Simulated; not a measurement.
FeS2

The computed numbers are results of PBE with spin–orbit coupling (two-component spinors) in a plane-wave PAW code at 420 eV, Γ-centred 6×4×8 mesh, 0.05 eV Gaussian smearing. The datasets are the program's generated set soft_2.

```xyz
6
Lattice="4.4392 0.0000 0.0000 0.0000 5.4097 0.0000 0.0000 0.0000 3.3899" Properties=species:S:1:pos:R:3 pbc="T T T"
Fe    0.0000    0.0000    0.0000
Fe    2.2196    2.7048    1.6949
S     0.9155    2.0296    0.0000
S     3.5236    3.3801    0.0000
S     3.1351    0.6752    1.6949
S     1.3040    4.7344    1.6949
```

The chain of runs began from a cell as deposited in COD, expanded in volume.

Magnetic state: non-magnetic, site spin moments none.

The cell is relaxed to zero pressure at this level.

The cell has space group Pnnm (read at 0.01 Å). In it the stress is 0.02, 0.01, -0.01, 0.00, 0.00, 0.00 GPa and the largest force component 0.001 eV/Å. Each change below starts from this cell, without further relaxation. Stress is in GPa, positive in compression, in the order xx, yy, zz, yz, xz, xy; energies are counted from the cell above.

Q: What happens when atom 2 (Fe) is moved by 0.20 Å along z?

A: The energy changes by 309.7 meV per cell, and the force on it along the shift is -3.178 eV/Å (−F/u = 15.89 eV/Å²). Stress: 2.48, 0.46, 2.62, 0.00, 0.00, 0.88. The gap on the mesh goes from 0.88 eV to 0.66 eV.
| atom | Fx (eV/Å) | Fy | Fz |
| --- | --- | --- | --- |
| Fe1 | 0.000 | 0.000 | -0.440 |
| Fe2 | 0.000 | 0.000 | -3.178 |
| S3 | -0.267 | -0.168 | 1.380 |
| S4 | 0.267 | 0.168 | 1.380 |
| S5 | -0.010 | 0.009 | 0.429 |
| S6 | 0.010 | -0.009 | 0.429 |
In a harmonic crystal the energy would rise by −½F·u = ½ × 15.89 × 0.20² eV = 317.8 meV, which matches.

Q: A single strain component, atoms carried along, gave the stress -7.95, -0.85, -2.91, 0.00, 0.00, 0.00. Which component, and about how large?

A: An engineering strain of 3 % in xx; the energy changes by 62.1 meV per cell.

Kohn–Sham gaps of semilocal functionals lie under measured ones, often by a third or more. The starting moments died out; a magnetic state reached from other starts isn't excluded.

Run times: 3 timed runs behind this (inputs of 6 atoms) needed 54 s to 3.4 min of wall time each, on 4 threads of Arm Neoverse V2. Launch command: `dft run input.yaml --threads 4 --pin off --max-ram 7168MiB --backend cpu --events-out ev --progress --plain --runs-dir out`. The hosts were shared with other jobs. The program was a development build.
